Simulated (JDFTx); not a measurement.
# SnSeS under changes of volume

One of the cells (25.975 Å³/atom); the others are scaled copies at fixed shape and fractional positions:

```
Sn Se S
1.0
     3.76020    0.00000    0.00000
    -1.88010    3.25643    0.00000
     0.00000    0.00000    6.36403
Sn Se S
1 1 1
Direct
  0.33333 0.66667 0.00765
  0.00000 0.00000 0.75771
  0.66667 0.33333 0.23464
```

The cell comes from a database or a generator and needn't be the stable form of this composition.

* Program: JDFTx 1.7.0 (patched build)
* Functional: PBE
* Potentials or basis: PseudoDojo-SR-PBE-0.5-standard
* Cutoff: 1170 eV
* Density cutoff: 9361 eV
* k mesh: 8 × 8 × 4
* Occupations: fermi-dirac, width 0.05 eV
* Spin: no spin polarisation

| volume (Å³/atom) | energy over the lowest point (meV/atom) | pressure (GPa) | gap on the mesh (eV) | largest force (eV/Å) |
| --- | --- | --- | --- | --- |
| 24.417 | 49.99 | 7.2 | 1.10 | 0.974 |
| 24.936 | 29.62 | 5.4 | 1.06 | 0.725 |
| 25.456 | ? | ? | ? | ? |
| 25.975 | 5.56 | 2.2 | 0.99 | 0.293 |
| 26.495 | 0.72 | 0.8 | 0.95 | 0.103 |
| 27.015 | 0.00 | -0.4 | 0.92 | 0.072 |
| 27.534 | 2.96 | -1.4 | 0.88 | 0.235 |

Problem. What does the run at 25.456 Å³/atom give?

Solution. Energy over the lowest point 15.01 meV/atom; pressure 3.7 GPa; gap on the mesh 1.02 eV; largest force 0.501 eV/Å.

Worked out: A Birch-Murnaghan fit of order 3 (a polynomial in V^(-2/3)) to the other rows has its minimum at 26.85 Å³/atom with B0 = V·E''(V) = 61 GPa and B' = 4.8 at fixed shape and positions, which overstates the stiffness. It gives 15.00 meV/atom at 25.456 Å³/atom, against the run's 15.01, and -dE/dV = 3.7 GPa, against 3.7. A straight line through the other rows of the gap, of slope -1.81 eV per unit of ln V, gives 1.02 eV, against the run's 1.02.

Energies are extrapolated to zero smearing.

Caveats: spin-orbit coupling is left out, which moves the levels of the heavy elements; this functional lacks dispersion, which binds the layers, so the pressure and a relaxed spacing across them are unreliable.

A mesh can miss the band edges.

Cost: 7 timed runs behind this (PBE equation of state; inputs of 3 atoms) needed 4.2 to 5.3 min of wall time each (median 4.4 min), on one thread of Intel Xeon Platinum 8488C (Sapphire Rapids). Launch command: `jdftx -c 1 -i SnSeS.in -o SnSeS.out`. The hosts were shared with other jobs.
